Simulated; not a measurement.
Comparing deformations in InP

Computed with DFT PBE, scalar-relativistic, plane waves, PAW. Cutoff 420 eV, Γ-centred 10×10×10 k-points, Gaussian smearing of 0.05 eV. No spin polarisation. Energies are free energies at this smearing, counted from the undisturbed cell; pressure is positive in compression.

Zero of the scan (relaxed at this level):

```
In P
1.0
     0.00000    2.98003    2.98003
     2.98003    0.00000    2.98003
     2.98003    2.98003    0.00000
In P
1 1
Direct
  0.00000 0.00000 0.00000
  0.75000 0.75000 0.75000
```

The cell is strained by ε times a Voigt pattern (xx, yy, zz, yz, xz, xy; engineering shear) with fractional coordinates fixed. τ = (1/V0) dE/dε comes from the stress tensor. Of each scan, only the three points used here are listed.

| pattern | ε | τ (GPa) |
| --- | --- | --- |
| (0, 0, 0, 0, 0, 1) | -0.0187 | -1.14 |
| (0, 0, 0, 0, 0, 1) | 0.0000 | 0.00 |
| (0, 0, 0, 0, 0, 1) | 0.0187 | 1.14 |
| (0, 0, 1, 0, 0, 0) | -0.0150 | -1.30 |
| (0, 0, 1, 0, 0, 0) | 0.0000 | 0.02 |
| (0, 0, 1, 0, 0, 0) | 0.0150 | 1.30 |
| (1, 1, 0, 0, 0, 0) | -0.0150 | -4.16 |
| (1, 1, 0, 0, 0, 0) | 0.0000 | 0.04 |
| (1, 1, 0, 0, 0, 0) | 0.0150 | 3.80 |

Q: Which constants do the scans give, and which deformation costs least for the same size of strain tensor?

A: The slope dτ/dε at zero (parabola through three points) is pᵀCp: (0, 0, 0, 0, 0, 1) gives C44 = 61 GPa; (0, 0, 1, 0, 0, 0) gives C11 = 87 GPa; (1, 1, 0, 0, 0, 0) gives 2(C11 + C12) = 266 GPa. The size of the strain tensor, ε:ε, is ε² times 0.5, 1.0, 2.0. Per unit of it the stiffnesses are 122, 87, 133 GPa, so (0, 0, 1, 0, 0, 0) is the softest of these: at ε:ε = (1 %)² the quadratic term costs 0.72 meV/atom against 1.10 for the stiffest. These are clamped-ion values.

Q: What else follows for this cubic crystal?

A: From the unrounded slopes C11 = 86.8 and C12 = 45.9 GPa, so B = (C11 + 2 C12)/3 = 60 GPa and the Poisson ratio for a pull along a cube edge is C12/(C11 + C12) = 0.35.

Q: How anisotropic is this cubic crystal?

A: Zener's ratio 2 C44/(C11 − C12) = 2.98 with clamped ions; it is 1 for an isotropic solid.

Forces appear on the atoms along this scan, and letting them relax would lower the energy and soften the response.

Run times: 42 of the runs behind this (PBE single point; inputs of 2 atoms) took 1.6 to 5.6 s of wall time each (median 3.8 s), on 1 to 2 threads of various Arm Neoverse and Intel Xeon processors. Launch command of the longest: `dft run input.yaml --threads 1 --pin off --max-ram 2560MiB --backend cpu --events-out ev --progress --plain --runs-dir out`. The hosts were shared, and the program was a development build.
